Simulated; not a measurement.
# Ta: a single-point run

The task is a single-point run on Ta.

Method: DFT, PBE, PAW with the program's default frozen-core files, scalar-relativistic.

## (1) The system as given

It takes space group Fm-3m (No. 225, cubic). Conventional cell: a = 4.220 Å, b = 4.220 Å, c = 4.220 Å, α = 90.00°, β = 90.00°, γ = 90.00°. Ta (site symmetry m-3m) has 12 Ta at 2.98 Å in its first shell of neighbours.

Structure file:

```xyz
1
Lattice="0.0000 2.1100 2.1100 2.1100 0.0000 2.1100 2.1100 2.1100 0.0000" Properties=species:S:1:pos:R:3 pbc="T T T"
Ta    0.0000    0.0000    0.0000
```

## (2) The run

Input file input.yaml:

```yaml
crystal:
  lattice:
    - [0.0, 2.11, 2.11]
    - [2.11, 0.0, 2.11]
    - [2.11, 2.11, 0.0]
  atoms:
    - { symbol: Ta, position: [0.0, 0.0, 0.0] }
kpoints:
  mp_grid: { grid: [15, 15, 15] }
scf:
  occupations: { method: fermi_dirac, width: 1.0 }
  max_iter: 80
hamiltonian:
  xc: pbe
  pseudopotentials: { kind: paw }
output:
  forces: true
  stress: true
  eigenvalues: true
  efg: { contact_densities: true }
basis:
  ecutwfc: 300
```

Command:

```sh
dft run input.yaml --threads 1 --pin off --max-ram 2048MiB --backend cpu --events-out ev --progress --plain --runs-dir out
```

Q: Will this input give a usable result? If not, why, and what should change?

This run ends as converged, with warnings (cutoff below recommended, gradients without spin orbit). Its log warns: «basis.ecutwfc = 300 eV is below the records' recommended 420 eV ...»

Look at the input: scf.occupations.width is 1.0. A smearing this wide moves electrons out of filled levels into empty ones. A Fermi-Dirac width of 1 eV is an electron temperature of 11600 K.

The test: set scf.occupations.width to 0.08.

Of two timed runs behind this, the shorter took 2.5 s of wall time and the longer 2.6 s, on one thread of Arm Neoverse V1. The hosts were shared with other jobs. The program was a development build.
